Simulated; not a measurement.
**V2O3 (R-3c): which magnetic order lies lowest**

Which of a few magnetic orders of V2O3 (R-3c) is lowest at one geometry?

Method: DFT PBE, scalar-relativistic, plane waves, PAW.

**What is known from experiment.**

**Q: Which phase do the values describe?**
A: They describe the rhombohedral $R\bar{3}c$ phase, a paramagnetic metal when undoped. On cooling it gives way to an antiferromagnetic insulator at $\approx 150$ K [10] or $\approx 155$ K [3], both figures quoted from earlier work. A static calculation on the corundum cell therefore treats a structure that is not the zero-kelvin ground state.

**Q: What are the cell dimensions?**
A: Joint neutron and X-ray refinement of a powder with about 5.7% vanadium vacancies gives $a = 4.9473 \pm 0.0001$ Å and $c = 13.9990 \pm 0.0005$ Å [7]. Epitaxial films on $\mathrm{Al_2O_3}$ (0001), grown at different oxygen flows, reach $c = 13.967$ Å at most [5]. In a film with 5% Cr, $c$ is 13.97 Å inside an electrically switched filament, longer than in the surrounding film, while $a$ is shorter [6]. Strain, doping and stoichiometry all differ here, so the spread in $c$ is no measure of experimental error.

**Q: Where are the Raman modes?**
A: For an 84 nm metallic film on R-plane sapphire at 300 K, the $A_{1g}$ line peaks at 236 cm$^{-1}$, but a Fano fit puts the bare frequency at 244 cm$^{-1}$ [8]. The fitted value is the better one to set beside a calculated phonon, because the asymmetry displaces the maximum. The same fit gives $E_g$ modes at 206 cm$^{-1}$ (very broad) and 295 cm$^{-1}$ [8].

Insulating Cr-doped crystals at room temperature have $A_{1g}$ at 245 cm$^{-1}$ with 2.5% Cr and 253 cm$^{-1}$ with 3.8% Cr, a difference put down to composition [6]. The 2.5% crystal also shows $E_g$ modes near 210 and 305 cm$^{-1}$ and a second $A_{1g}$ mode near 510 cm$^{-1}$ [6].

**Q: What is known of the electronic states?**
A: Photoemission from metallic crystals at 175 K places the lower Hubbard band 1.2 eV below $E_F$, as a peak in extracted bulk spectra [3], or at about 1.5 eV, as a shoulder in a soft X-ray spectrum [4]. The way the feature is read may account for part of the difference. The occupied part of the V $3d$ quasiparticle band, nearer $E_F$, is about 0.5 eV wide at one photon energy [4], and a parabola with $m^* = 3.5\,m_e$ describes the quasiparticle band of a film at 180 K [9].

Deeper down, at 200 K, a broad O $2p$ feature is centred near 6 eV at low photon energies and splits into three peaks with soft X-rays; a hard X-ray peak near 8 eV is assigned to V $4s$ with the help of $GW$ calculations [2]. The optical conductivity of a metallic polycrystalline film has a peak at 0.5 eV [12].

**Q: What are the resistivity and formation enthalpy?**
A: Room-temperature resistivity averages $450 \pm 150$ $\mu\Omega$ cm over unpatterned epitaxial films [10]; a relaxed 62 nm film gives 394 $\mu\Omega$ cm [11], within that range. The compiled standard formation enthalpy is $-1218.8 \pm 6.3$ kJ/mol [1].

Sources

[1] a printed reference work, on standard thermodynamic data of minerals and elements
[2] "Valence band electronic structure of V2O3: identification of V and O bands" (2009, arXiv:0903.4303)
[3] "Photoemission study of (V$_{1-x}$M$_x$)$_2$O$_3$ (M=Cr, Ti)" (2006, arXiv:cond-mat/0608380)
[4] "Soft X-ray angle-resolved photoemission with micro-positioning techniques for metallic V2O3" (2015, doi:10.1107/S1600577515003707)
[5] "Tuning metal-insulator transitions in epitaxial V$_2$O$_3$ thin films" (2018, arXiv:1801.07075)
[6] "Lattice contraction induced by resistive switching in chromium-doped V2O3: a hallmark of Mott physics" (2021, arXiv:2105.05093)
[7] "Defect engineering on V2O3 cathode for long-cycling aqueous zinc metal batteries" (2021, doi:10.1038/s41467-021-27203-w)
[8] "Terahertz displacive excitation of a coherent Raman-active phonon in V$_2$O$_3$" (2022, arXiv:2203.03656)
[9] "Imaging the itinerant-to-localized transmutation of electrons across the metal-to-insulator transition in V$_2$O$_3$" (2022, arXiv:2207.04287)
[10] "Mesoscopic electronic heterogeneities in the transport properties of V2O3 thin films" (2008, arXiv:0807.4370)
[11] "Confinement-Induced Isosymmetric Metal-Insulator Transition in Ultrathin Epitaxial V2O3 Films" (2023, arXiv:2312.04425)
[12] "Electrodynamics of the vanadium oxides VO2 and V2O3" (2008, arXiv:0803.2739)

This is context; the session makes no direct comparison.

### 1 The starting structure

Symmetry: R-3c, No. 167, trigonal system. Conventional cell: a = 4.852 Å, b = 4.852 Å, c = 14.312 Å, α = 90.00°, β = 90.00°, γ = 120.00°. Around V (site symmetry 3) lie 6 O at 1.97 to 2.04 Å. O (site symmetry 2) is surrounded by 4 V at 1.97 to 2.04 Å.

Coordinates:

```
V O
1.0
     2.42593    1.40061    4.77059
    -2.42593    1.40061    4.77059
     0.00000   -2.80122    4.77059
V O
4 6
Cartesian
  0.0000 0.0000 4.8701
  0.0000 0.0000 2.2858
  0.0000 0.0000 9.4417
  0.0000 0.0000 12.0260
  -0.8517 1.4006 8.3485
  -0.7871 -1.4379 8.3485
  1.6388 0.0373 8.3485
  0.8517 -1.4006 5.9632
  0.7871 1.4379 5.9632
  -1.6388 -0.0373 5.9632
```

An earlier run at PBE left this cell at 9.726 Å³/atom and 0.02 GPa (6×6×6 mesh).

### 2 Antiferromagnetic, in the cell as typed

File input.yaml:

```yaml
crystal:
  lattice:
    - [2.4259269091, 1.400609554, 4.7705932938]
    - [-2.4259269091, 1.400609554, 4.7705932938]
    - [0.0, -2.801219108, 4.7705932938]
  atoms:
    - { symbol: V, position: [0.3402853336, 0.3402853336, 0.3402853336], spin: 2.0 }
    - { symbol: V, position: [0.1597146664, 0.1597146664, 0.1597146664], spin: -2.0 }
    - { symbol: V, position: [0.6597146664, 0.6597146664, 0.6597146664], spin: -2.0 }
    - { symbol: V, position: [0.8402853336, 0.8402853336, 0.8402853336], spin: 2.0 }
    - { symbol: O, position: [0.5744492812, 0.9255507188, 0.25] }
    - { symbol: O, position: [0.25, 0.5744492812, 0.9255507188] }
    - { symbol: O, position: [0.9255507188, 0.25, 0.5744492812] }
    - { symbol: O, position: [0.4255507188, 0.0744492812, 0.75] }
    - { symbol: O, position: [0.75, 0.4255507188, 0.0744492812] }
    - { symbol: O, position: [0.0744492812, 0.75, 0.4255507188] }
basis:
  ecutwfc: 420
  ecutrho_ratio: 4
kpoints:
  mp_grid: { grid: [6, 6, 6] }
hamiltonian:
  xc: pbe
scf:
  occupations: { method: gaussian, width: 0.05 }
  lower_state_search: "off"
output:
  forces: true
  stress: true
  eigenvalues: true
  populations: true
magnetization:
  spin_polarized: true
```

Command:

```sh
$ dft run input.yaml --threads 4 --pin off --max-ram 10240MiB --backend cpu --events-out ev --progress --plain --runs-dir out
```

The program printed:

```text
Warning: RAYON_NUM_THREADS=4 ignored (pool sized by the plan → 4); use --threads N
Engine: dft, x86_64-unknown-linux-gnu
Pseudopotentials: kind: paw
Pseudopotential: V, paw, valence charge 13, recommended cutoff 420 eV (normal), V.paw
Pseudopotential: O, paw, valence charge 6, recommended cutoff 420 eV (normal), O.paw
Functional definition: PBE
  parameter kappa = 0.804
  parameter beta = 0.06672455060314922
  exchange = pbe_x(kappa = kappa, mu = beta*pi^2/3)
  correlation = pbe_c(beta = beta)
Crystal: 10 atoms, lattice volume = 97.256 Å³
Basis set: ecut = 420 eV, 1899 PW (Γ), exchange–correlation on 80×80×80 points (8 copies of the dense FFT grid, shifted against one another)
Bands: 58, of which v1, the nominal top of the filled ones, is band 44 counted from 1 (43 counted from 0)
Symmetry: 6 space group operations
Space group: R3c (ITA 161), of the structure as read, at distance tolerance 4.6e-5 Å
Magnetic group: BNS 167.105 (UNI 1335), of the structure as read, at distance tolerance 4.6e-5 Å
k-points: 32 of 216 (time reversal used)
Non-local potential: V, projectors of the file, l = 0: 3, l = 1: 2, l = 2: 3, l = 3: 1
Non-local potential: O, projectors of the file, l = 0: 2, l = 1: 2, l = 2: 1
PAW form: soft (Blöchl's): semilocal exchange-correlation on the pseudo side does not see the compensation charge
PAW one-centre angular grid: V, 590 points (default); XC on 64 Gauss nodes
PAW one-centre angular grid: O, 110 points (default); XC on 64 Gauss nodes
Initial density: superposition of atomic densities (chi_scale 0.1, normalization cell, long waves kept (reshape's long-wave potential 0.00 eV rms))
Starting moments: Σ|m| = 8 μB on 4 of 10 sites
Starting magnetic order: antiferromagnet; an inversion exchanges its spin sublattices: spin-degenerate at every k-point
Initial wavefunctions: pseudopotential atomic-orbital guess
Functional: x = pbe(κ = 0.804, μ = 0.2195149727645171), c = pbe(β = 0.06672455060314922)
SCF iter   1: F=—  HF=-15062.855965 eV  |F-HF|=—  |Δ(HF+E_count)|=         —  Δρ=6.26e-2 (↑6.26e-2 ↓6.26e-2)  dr2=1.14e1  dr2_m=1.07e0  M=0.000 μB ∫|m|=6.298 μB  β_m=0.30  ethr=3.10e-3  ⟨swp⟩=6.0  Hψ=12434  notcnv=0  defer=24
preconditioner: auto → Kerker (q_TF=auto, 2.683 Å⁻¹)  [metal: Δε(μ)=0.040 eV  Ē_g=8.899 eV  σ=0.050 eV  W_gap=0.37  n_scr=34 (ndim 8)  ℏωp=28.2 eV  f_vac=0.000  D(μ)=5.37/eV (n_scr^D=58)]
spin=Collinear: Kerker preconditioning applied to the charge; magnetization (m = ρ↑ − ρ↓) channel mixes plain (no charge-response kernel on spin).
SCF iter   2: F=—  HF=-15061.814310 eV  |F-HF|=—  |Δ(HF+E_count)|=    1.04e0  Δρ=3.77e-2 (↑3.77e-2 ↓3.77e-2)  dr2=2.12e0  dr2_m=8.78e-1  M=0.000 μB ∫|m|=5.903 μB  β_m=0.30  ethr=3.10e-3  ⟨swp⟩=3.1  Hψ=7701  notcnv=0  defer=280
SCF iter   3: F=—  HF=-15061.877831 eV  |F-HF|=—  |Δ(HF+E_count)|=   6.35e-2  Δρ=2.87e-2 (↑2.87e-2 ↓2.87e-2)  dr2=1.12e0  dr2_m=5.46e-1  M=-0.000 μB ∫|m|=5.769 μB  β_m=0.30  ethr=2.41e-3  ⟨swp⟩=2.0  Hψ=4850  notcnv=0  defer=282
SCF iter   4: F=—  HF=-15061.798743 eV  |F-HF|=—  |Δ(HF+E_count)|=   7.91e-2  Δρ=2.14e-2 (↑2.14e-2 ↓2.14e-2)  dr2=1.39e-1  dr2_m=3.71e-1  M=0.001 μB ∫|m|=5.600 μB  β_m=0.30  ethr=1.28e-3  ⟨swp⟩=2.0  Hψ=5836  notcnv=0  defer=282
SCF iter   5: F=—  HF=-15061.882365 eV  |F-HF|=—  |Δ(HF+E_count)|=   8.36e-2  Δρ=1.56e-2 (↑1.56e-2 ↓1.54e-2)  dr2=3.02e-2  dr2_m=2.03e-1  M=-0.004 μB ∫|m|=5.558 μB  β_m=0.30  ethr=1.58e-4  ⟨swp⟩=3.0  Hψ=7072  notcnv=0  defer=290
SCF iter   6: F=—  HF=-15061.938426 eV  |F-HF|=—  |Δ(HF+E_count)|=   5.61e-2  Δρ=1.15e-2 (↑1.11e-2 ↓1.15e-2)  dr2=7.80e-3  dr2_m=1.10e-1  M=0.010 μB ∫|m|=5.530 μB  β_m=0.30  ethr=3.43e-5  ⟨swp⟩=2.4  Hψ=6654  notcnv=0  defer=290
SCF iter   7: F=—  HF=-15061.968798 eV  |F-HF|=—  |Δ(HF+E_count)|=   3.04e-2  Δρ=9.54e-3 (↑9.54e-3 ↓7.85e-3)  dr2=8.22e-3  dr2_m=6.63e-2  M=-0.040 μB ∫|m|=5.490 μB  β_m=0.30  ethr=8.87e-6  ⟨swp⟩=2.0  Hψ=6654  notcnv=0  defer=290
Mixer restart at iter 7: flushing history
spin-set hold released at iteration 7 (site moments contracting): the magnetisation degrees of freedom join the quasi-Newton model from the next iteration; the mixer history was flushed
SCF iter   8: F=—  HF=-15061.984546 eV  |F-HF|=—  |Δ(HF+E_count)|=   1.57e-2  Δρ=7.79e-3 (↑5.71e-3 ↓7.79e-3)  dr2=1.06e-2  dr2_m=3.96e-2  M=0.046 μB ∫|m|=5.461 μB  β_m=0.65  ethr=8.87e-6  ⟨swp⟩=1.8  Hψ=4632  notcnv=0  defer=290
SCF iter   9: F=—  HF=-15062.008287 eV  |F-HF|=—  |Δ(HF+E_count)|=   2.37e-2  Δρ=8.86e-3 (↑8.86e-3 ↓4.48e-3)  dr2=1.46e-1  dr2_m=1.96e-2  M=-0.189 μB ∫|m|=5.408 μB  β_m=0.43  ethr=8.87e-6  ⟨swp⟩=2.4  Hψ=6192  notcnv=0  defer=290  recentre
SCF iter  10: F=—  HF=-15062.003612 eV  |F-HF|=—  |Δ(HF+E_count)|=   4.68e-3  Δρ=2.81e-3 (↑2.68e-3 ↓2.81e-3)  dr2=7.49e-4  dr2_m=6.54e-3  M=0.003 μB ∫|m|=5.387 μB  β_m=0.77  ethr=8.87e-6  ⟨swp⟩=2.1  Hψ=5890  notcnv=0  defer=290
SCF iter  11: F=—  HF=-15062.008177 eV  |F-HF|=—  |Δ(HF+E_count)|=   4.57e-3  Δρ=3.84e-4 (↑3.84e-4 ↓3.71e-4)  dr2=4.24e-4  dr2_m=2.64e-5  M=-0.003 μB ∫|m|=5.318 μB  β_m=0.68  ethr=8.51e-7  ⟨swp⟩=2.0  Hψ=6670  notcnv=0  defer=290
SCF iter  12: F=—  HF=-15062.008183 eV  |F-HF|=—  |Δ(HF+E_count)|=   5.63e-6  Δρ=1.92e-4 (↑1.92e-4 ↓1.69e-4)  dr2=7.00e-5  dr2_m=1.41e-5  M=-0.001 μB ∫|m|=5.309 μB  β_m=0.70  ethr=4.82e-7  ⟨swp⟩=2.0  Hψ=5026  notcnv=0  defer=290
SCF iter  13: F=—  HF=-15062.008205 eV  |F-HF|=—  |Δ(HF+E_count)|=   2.23e-5  Δρ=6.78e-5 (↑5.31e-5 ↓6.78e-5)  dr2=9.04e-6  dr2_m=2.16e-6  M=0.000 μB ∫|m|=5.302 μB  β_m=0.85  ethr=7.95e-8  ⟨swp⟩=2.0  Hψ=5485  notcnv=0  defer=290
SCF iter  14: F=—  HF=-15062.008212 eV  |F-HF|=—  |Δ(HF+E_count)|=   7.16e-6  Δρ=1.91e-5 (↑1.91e-5 ↓1.88e-5)  dr2=9.73e-7  dr2_m=1.62e-7  M=-0.000 μB ∫|m|=5.298 μB  β_m=0.92  ethr=1.03e-8  ⟨swp⟩=2.2  Hψ=5754  notcnv=0  defer=290
SCF iter  15: F=-15062.008213 eV  HF=-15062.008213 eV  |F-HF|=3.57e-8  |Δ(HF+E_count)|=   5.11e-7  Δρ=5.42e-6 (↑5.31e-6 ↓5.42e-6)  dr2=8.10e-8  dr2_m=6.31e-9  M=0.000 μB ∫|m|=5.298 μB  ethr=1.14e-10  ⟨swp⟩=8.5  Hψ=15367  notcnv=0
SCF 1 converged in 15 iterations: F = -15062.008213 eV  dr2 = 8.10e-8
SCF converged after 15 iterations
Magnetization: 0.0000 μB (44.0000 up, 44.0000 down)
Absolute magnetization: 5.3052 μB (∫|ρ↑−ρ↓|, with the PAW one-centre terms)
Spin contamination: 2.0527 ħ² per cell (⟨S²⟩ above its minimum at these occupations)
Per-site moments (μB) at R_I (Å): [(0.9957460688726114, 0.8127571354679979), (-0.9957452212412479, 0.8127571354679979), (-0.9957452212412495, 0.8127571354679979), (0.9957460688726103, 0.8127571354679975), (-1.974496534919213e-7, 0.8127571354679975), (-1.9744965358474583e-7, 0.8127571354679979), (-1.9744965378730717e-7, 0.8127571354679979), (-1.9744965327293662e-7, 0.8127571354679979), (-1.9744965356651678e-7, 0.8127571354679979), (-1.9744965367587705e-7, 0.8127571354679979)]
Free energy (F): -15062.008213 eV
Harris-Foulkes:  -15062.008213 eV  (|F-HF|=3.57e-8)
Internal energy: -15061.999257 eV  (E = F + TS)
E sigma→0 (E₀):  -15062.003735 eV
Entropy (-TS):   -0.008955 eV (-0.896 meV/atom)
Fermi energy:    13.346162 eV
--- Per-component energies (eV) ---
  E_band       = -715.001475
  E_kinetic    = 2397.520944
  E_local      = -6064.976775  (includes V_loc(G=0)·N_el)
  E_nonlocal   = 104.173144
  E_hartree    = 2538.073699
  E_xc         = -963.916509
  E_vxc        = -1225.915432  (∫ρ·V_xc dr)
  E_paw        = -5398.624221  (= ΣΔE_a)
  E_vpaw       = -1001.969067  (= ΣTr[D̂ρ^β])
  E_aug_tail   = 0.015876  (compensation charges beyond the density's cutoff)
  E_ewald      = -7674.265415
  E_smearing   = -0.008955  (= −TS)
  E_closure    = -0.000000  (closes the sum)
  Σ components = -15062.008213   (vs F -15062.008213, Δ=0.00e0)
--- Forces (eV/Å), atoms counted from 1 ---
  atom   1  V      0.00000000    -0.00000000     0.29015639
  atom   2  V      0.00000000     0.00000000    -0.29015535
  atom   3  V     -0.00000000     0.00000000    -0.29015535
  atom   4  V     -0.00000000    -0.00000000     0.29015639
  atom   5  O     -0.10807910    -0.00000042     0.00000086
  atom   6  O      0.05403991    -0.09359904     0.00000086
  atom   7  O      0.05403919     0.09359945     0.00000086
  atom   8  O      0.10807910    -0.00000042     0.00000086
  atom   9  O     -0.05403919     0.09359945     0.00000086
  atom  10  O     -0.05403991    -0.09359904     0.00000086
  max |Σ_I F_I| component: 7.23e-6 eV/Å
--- Stress (GPa, compression-positive) ---
        1.908925      -0.000000       0.000000
       -0.000000       1.908925       0.000000
        0.000000       0.000000      -0.003516
  P = ⅓ Tr σ = 1.2714 GPa (12.714 kbar)
--- Band table (eV; the first three rows and the last of 64) ---
  k-point 0 ↑: bands = ["-52.2012", "-52.1951", "-50.9316", "-50.9296", "-26.1410", "-26.1410", "-26.1029", "-26.1029", "-26.0978", "-26.0206", "-24.9491", "-24.9282", "-24.7789", "-24.7789", "-24.7482", "-24.7482", "-7.3885", "-6.0661", "-6.0661", "-5.8331", "-5.6606", "-5.6606", "5.3345", "6.1025", "6.1025", "6.6597", "6.7203", "6.7203", "7.2286", "7.2286", "7.3473", "7.3473", "7.8585", "7.9707", "8.6375", "9.5477", "9.5477", "9.9276", "10.2561", "10.2561", "12.1578", "12.6712", "12.6712", "13.3319", "13.3319", "13.8120", "14.2406", "14.2406", "15.0771", "15.0771", "15.1696", "15.5378", "15.5428", "15.5428", "16.2043", "16.2043", "17.4181", "17.4181"]
  k-point 1 ↑: bands = ["-52.2007", "-52.1953", "-50.9316", "-50.9299", "-26.1393", "-26.1385", "-26.1064", "-26.1034", "-26.0912", "-26.0248", "-24.9490", "-24.9307", "-24.7774", "-24.7762", "-24.7530", "-24.7493", "-7.2614", "-6.0711", "-6.0596", "-5.8669", "-5.7382", "-5.7097", "5.5077", "6.1321", "6.2568", "6.2812", "6.6023", "6.9437", "7.1588", "7.2004", "7.3243", "7.5674", "7.9686", "8.3630", "8.6201", "9.3643", "9.4686", "9.6878", "9.8488", "10.0413", "12.2568", "12.6867", "12.8304", "13.2985", "13.4264", "13.7044", "14.3773", "14.3949", "14.9971", "15.0467", "15.1933", "15.5082", "15.6288", "15.6364", "16.2256", "16.2474", "17.2375", "17.2551"]
  k-point 2 ↑: bands = ["-52.1993", "-52.1962", "-50.9316", "-50.9305", "-26.1342", "-26.1299", "-26.1152", "-26.1072", "-26.0750", "-26.0369", "-24.9475", "-24.9368", "-24.7746", "-24.7703", "-24.7614", "-24.7530", "-6.9188", "-6.1189", "-6.0376", "-5.9454", "-5.9273", "-5.8256", "5.8374", "6.1966", "6.2304", "6.3743", "6.6261", "7.0354", "7.0852", "7.2905", "7.4044", "7.9279", "8.0067", "8.3029", "8.6687", "8.7727", "9.1519", "9.2769", "9.7386", "9.7479", "12.4212", "12.6560", "13.1038", "13.2550", "13.4983", "13.5571", "14.6497", "14.6900", "14.9833", "15.0987", "15.1596", "15.4161", "15.8274", "15.8843", "16.2782", "16.4022", "16.8487", "16.8719"]
  k-point 31 ↓: bands = ["-52.1980", "-52.1980", "-50.9307", "-50.9307", "-26.1228", "-26.1228", "-26.1228", "-26.1228", "-26.0510", "-26.0510", "-24.9488", "-24.9488", "-24.7626", "-24.7626", "-24.7626", "-24.7626", "-6.6646", "-6.6646", "-5.8679", "-5.8679", "-5.8679", "-5.8679", "6.4625", "6.4625", "6.4625", "6.4625", "6.7168", "6.7168", "7.2952", "7.2952", "7.3841", "7.3841", "7.3841", "7.3841", "8.8577", "8.8577", "9.4782", "9.4782", "9.4782", "9.4782", "13.2701", "13.2701", "13.2701", "13.2701", "13.5425", "13.5425", "14.7413", "14.7413", "14.7413", "14.7413", "14.8741", "14.8741", "16.3189", "16.3189", "16.3189", "16.3189", "17.0042", "17.0042"]
--- Löwdin populations: 10 sites ---
  site symbol       q [e]    m [muB]
     0      V     11.8544     1.3150
     1      V     11.8544    -1.3150
     2      V     11.8544    -1.3150
     3      V     11.8544     1.3150
     4      O      6.7107    -0.0000
     5      O      6.7107    -0.0000
     6      O      6.7107    -0.0000
     7      O      6.7107    -0.0000
     8      O      6.7107    -0.0000
     9      O      6.7107    -0.0000
  spilling = 0.003617 (of n_electrons = 88.000000)
```

Run time: 30 s. Hardware: 4 threads of Intel Xeon at 2.50GHz (Skylake/Cascade Lake), shared host; peak memory 0.64 GiB.

Result: volume 9.726 Å³/atom, pressure 1.27 GPa, no gap, moments in the atoms' spheres V 1.00, -1.00 μB.

In this order, neighbours among magnetic atoms: 0 of 4 parallel, 6 of 9 parallel (shell by shell, nearest first).

(Part 1 of 4 ends here.)
